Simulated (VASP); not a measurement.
MoIr under changes of volume

One of the cells (14.931 Å³/atom); the others are scaled copies at fixed shape and fractional positions:

```xyz
4
Lattice="4.4583 0.0000 0.0000 0.0000 2.7702 0.0000 0.0000 0.0000 4.8358" Properties=species:S:1:pos:R:3 pbc="T T T"
Ir    3.3437    1.3851    1.6103
Ir    1.1146    1.3851    3.2255
Mo    3.3437    0.0000    4.0282
Mo    1.1146    0.0000    0.8076
```

- Program: VASP 6.6.1
- Functional: PBE
- Potentials or basis: VASP PAW PBE potentials, release 64 (Ir, Mo_sv)
- Cutoff: 520 eV
- k mesh: 6 × 10 × 6
- Occupations: fermi-dirac, width 0.05 eV
- Spin: no spin polarisation

| volume (Å³/atom) | energy over the lowest point (meV/atom) | pressure (GPa) | largest force (eV/Å) |
| --- | --- | --- | --- |
| 13.760 | 113.67 | 32.3 | 0.699 |
| 14.053 | 63.10 | 23.1 | 0.687 |
| 14.346 | 28.37 | 14.9 | 0.675 |
| 14.931 | 0.00 | 1.0 | 0.653 |
| 15.224 | 3.51 | -4.8 | 0.643 |
| 15.517 | ? | ? | ? |

Q: What does the run at 15.517 Å³/atom give?

A: Energy over the lowest point 17.17 meV/atom; pressure -10.1 GPa; largest force 0.633 eV/Å.

Worked out: A Birch-Murnaghan fit of order 3 (a polynomial in V^(-2/3)) to the other rows has its minimum at 14.98 Å³/atom with B0 = V·E''(V) = 312 GPa and B' = 4.6 at fixed shape and positions, which overstates the stiffness. It gives 17.23 meV/atom at 15.517 Å³/atom, against the run's 17.17, and -dE/dV = -10.1 GPa, against -10.1.

Energies are extrapolated to zero smearing.

Cost: 6 timed runs behind this (PBE equation of state; inputs of 4 atoms) needed 2.1 to 4.1 min of wall time each (median 2.9 min), on one MPI rank of AMD EPYC 7R43 (Zen 3). Launch command: `mpirun -np 1 vasp_std > vasp.out`. The hosts were shared with other jobs.
